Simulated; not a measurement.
## ZrO: frozen-core PAW against all-electron methods

```yaml
crystal:
  lattice:
    - [0.00000, 2.31000, 2.31000]
    - [2.31000, 0.00000, 2.31000]
    - [2.31000, 2.31000, 0.00000]
  atoms:
    - { symbol: Zr, position: [0.00000, 0.00000, 0.00000] }
    - { symbol: O, position: [0.50000, 0.50000, 0.50000] }
```

Atom numbers follow the list: Zr1, O2.

The cell comes from COD entry 9008779, which wasn't checked; take it as a given geometry.

Methods: DFT, PBE, PAW with the program's default frozen-core files, scalar-relativistic; DFT, PBE, all-electron PAW with datasets made for the crystal, scalar-relativistic; DFT, PBE, all-electron LAPW, scalar-relativistic.

For PAW: a Γ-centred 10×10×10 k mesh, Fermi–Dirac smearing of 0.02 eV, cutoff 420 eV, no spin polarisation. The crystal-made all-electron datasets (AE datasets) take a cutoff of 320 eV at this cell. LAPW targets a basis error of 0.5 meV/atom. The runs share mesh, smearing and spin set-up. Plane-wave (PAW) pressures include the program's estimate of the Pulay term.

Stress and pressure are positive in compression.

Levels count from the Fermi level.

```
                      quantity     PAW  AE datasets    LAPW
                pressure (GPa)   -3.03        -3.01   -3.01
highest filled level at L (eV)  -7.799       -7.796  -7.796
  lowest empty level at L (eV)   0.761        0.762   0.762
highest filled level at U (eV)  -1.962       -1.963  -1.963
  lowest empty level at U (eV)   1.776        1.777   1.777
```

Timing: 3 timed runs behind this (inputs of 2 atoms) needed 9.4 to 14 s of wall time each, on one thread (processor not recorded). The program was a development build.
